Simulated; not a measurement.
Band structure of LuPt3

```
Lu Pt
1.0
     4.02700    0.00000    0.00000
     0.00000    4.02700    0.00000
     0.00000    0.00000    4.02700
Lu Pt
1 3
Direct
  0.00000 0.00000 0.00000
  0.00000 0.50000 0.50000
  0.50000 0.00000 0.50000
  0.50000 0.50000 0.00000
```

Atom numbers follow the list: Lu1, Pt2, Pt3, Pt4.

The geometry is COD entry 1523563, unchecked; take it as a test cell.

Spin polarisation is left out, and whether a magnetic state lies lower isn't shown here.

Spin–orbit coupling is left out, though it moves levels of the heavy atoms by tenths of an eV or more.

These are results of DFT, PBE, all-electron LAPW, scalar-relativistic, not measurements.

Sampling and basis: a Γ-centred 8×8×8 k mesh, Fermi–Dirac smearing of 0.03 eV, basis error target 1 meV/atom, no spin polarisation.

Points in fractions of the reciprocal vectors of this cell: Γ (0, 0, 0), X (0, 0.5, 0), M (0.5, 0.5, 0), R (0.5, 0.5, 0.5). The path joins them by straight lines in the order Γ–X–M–Γ–R–X–R–M; legs that retrace an earlier one aren't tabulated. Energies are in eV from the Fermi level.

Problem. Metal or insulator at this level of theory?

Solution. No gap opens: metallic or semimetallic.

Problem. Tabulate bands 79 to 86, counted from the lowest band of the run, along the path.

Solution. 
```json
{"k (1/Å)": "0.00", "point": "Γ", "band 79": "-1.02", "band 80": "-0.06", "band 81": "0.43", "band 82": "0.43", "band 83": "0.43", "band 84": "2.77", "band 85": "2.77", "band 86": "2.77"}
{"k (1/Å)": "0.20", "point": "", "band 79": "-1.00", "band 80": "-0.22", "band 81": "-0.17", "band 82": "-0.17", "band 83": "0.43", "band 84": "1.52", "band 85": "3.08", "band 86": "3.08"}
{"k (1/Å)": "0.39", "point": "", "band 79": "-1.21", "band 80": "-1.21", "band 81": "-0.99", "band 82": "-0.64", "band 83": "-0.35", "band 84": "0.43", "band 85": "3.13", "band 86": "3.13"}
{"k (1/Å)": "0.59", "point": "", "band 79": "-1.82", "band 80": "-1.82", "band 81": "-1.80", "band 82": "-1.43", "band 83": "-0.79", "band 84": "0.43", "band 85": "2.73", "band 86": "2.73"}
{"k (1/Å)": "0.78", "point": "X", "band 79": "-2.24", "band 80": "-1.79", "band 81": "-1.79", "band 82": "-1.79", "band 83": "-0.78", "band 84": "0.43", "band 85": "2.51", "band 86": "2.51"}
{"k (1/Å)": "0.98", "point": "", "band 79": "-2.47", "band 80": "-1.77", "band 81": "-1.73", "band 82": "-1.49", "band 83": "-0.96", "band 84": "0.06", "band 85": "2.31", "band 86": "2.78"}
{"k (1/Å)": "1.17", "point": "", "band 79": "-2.65", "band 80": "-1.73", "band 81": "-1.69", "band 82": "-1.44", "band 83": "-1.09", "band 84": "-0.66", "band 85": "1.98", "band 86": "2.97"}
{"k (1/Å)": "1.37", "point": "", "band 79": "-2.54", "band 80": "-2.07", "band 81": "-1.98", "band 82": "-1.55", "band 83": "-1.29", "band 84": "-1.02", "band 85": "1.87", "band 86": "2.20"}
{"k (1/Å)": "1.56", "point": "M", "band 79": "-2.39", "band 80": "-2.18", "band 81": "-2.18", "band 82": "-1.55", "band 83": "-1.48", "band 84": "-1.23", "band 85": "1.89", "band 86": "1.89"}
{"k (1/Å)": "1.84", "point": "", "band 79": "-2.34", "band 80": "-2.05", "band 81": "-1.86", "band 82": "-1.71", "band 83": "-1.07", "band 84": "-0.78", "band 85": "1.89", "band 86": "2.41"}
{"k (1/Å)": "2.11", "point": "", "band 79": "-1.83", "band 80": "-1.65", "band 81": "-1.44", "band 82": "-1.02", "band 83": "-0.32", "band 84": "-0.17", "band 85": "1.99", "band 86": "3.44"}
{"k (1/Å)": "2.39", "point": "", "band 79": "-1.06", "band 80": "-0.84", "band 81": "-0.47", "band 82": "-0.30", "band 83": "0.23", "band 84": "1.50", "band 85": "2.30", "band 86": "3.34"}
{"k (1/Å)": "2.66", "point": "Γ", "band 79": "-1.02", "band 80": "-0.06", "band 81": "0.43", "band 82": "0.43", "band 83": "0.43", "band 84": "2.77", "band 85": "2.77", "band 86": "2.77"}
{"k (1/Å)": "3.00", "point": "", "band 79": "-1.19", "band 80": "-1.05", "band 81": "-1.05", "band 82": "-0.65", "band 83": "0.24", "band 84": "1.51", "band 85": "2.54", "band 86": "2.54"}
{"k (1/Å)": "3.34", "point": "", "band 79": "-2.32", "band 80": "-2.01", "band 81": "-1.52", "band 82": "-1.52", "band 83": "0.02", "band 84": "0.12", "band 85": "2.33", "band 86": "2.33"}
{"k (1/Å)": "3.68", "point": "", "band 79": "-2.15", "band 80": "-1.92", "band 81": "-1.44", "band 82": "-1.44", "band 83": "0.04", "band 84": "0.22", "band 85": "1.87", "band 86": "1.87"}
{"k (1/Å)": "4.01", "point": "R", "band 79": "-2.15", "band 80": "-0.21", "band 81": "0.00", "band 82": "0.00", "band 83": "0.00", "band 84": "0.97", "band 85": "0.97", "band 86": "0.97"}
{"k (1/Å)": "4.29", "point": "", "band 79": "-2.06", "band 80": "-1.62", "band 81": "-1.04", "band 82": "-0.93", "band 83": "-0.06", "band 84": "0.03", "band 85": "1.80", "band 86": "1.86"}
{"k (1/Å)": "4.57", "point": "", "band 79": "-2.38", "band 80": "-1.97", "band 81": "-1.88", "band 82": "-1.88", "band 83": "-0.86", "band 84": "-0.22", "band 85": "2.46", "band 86": "2.75"}
{"k (1/Å)": "4.84", "point": "", "band 79": "-2.40", "band 80": "-1.85", "band 81": "-1.78", "band 82": "-1.28", "band 83": "-1.18", "band 84": "-0.11", "band 85": "2.55", "band 86": "2.61"}
{"k (1/Å)": "5.12", "point": "X", "band 79": "-2.24", "band 80": "-1.79", "band 81": "-1.79", "band 82": "-1.79", "band 83": "-0.78", "band 84": "0.43", "band 85": "2.51", "band 86": "2.51"}
{"k (1/Å)": "6.22", "point": "R", "band 79": "-2.15", "band 80": "-0.21", "band 81": "0.00", "band 82": "0.00", "band 83": "0.00", "band 84": "0.97", "band 85": "0.97", "band 86": "0.97"}
{"k (1/Å)": "6.42", "point": "", "band 79": "-2.05", "band 80": "-0.86", "band 81": "-0.68", "band 82": "-0.68", "band 83": "-0.16", "band 84": "0.53", "band 85": "1.42", "band 86": "1.42"}
{"k (1/Å)": "6.61", "point": "", "band 79": "-1.98", "band 80": "-1.83", "band 81": "-1.67", "band 82": "-1.67", "band 83": "-0.60", "band 84": "-0.34", "band 85": "1.76", "band 86": "1.76"}
{"k (1/Å)": "6.81", "point": "", "band 79": "-2.71", "band 80": "-2.20", "band 81": "-2.20", "band 82": "-1.59", "band 83": "-1.17", "band 84": "-1.01", "band 85": "1.87", "band 86": "1.87"}
{"k (1/Å)": "7.00", "point": "M", "band 79": "-2.39", "band 80": "-2.18", "band 81": "-2.18", "band 82": "-1.55", "band 83": "-1.48", "band 84": "-1.23", "band 85": "1.89", "band 86": "1.89"}
```

The run behind this (4 atoms in its input) took 42 s on one thread (processor not recorded). The program was a development build.
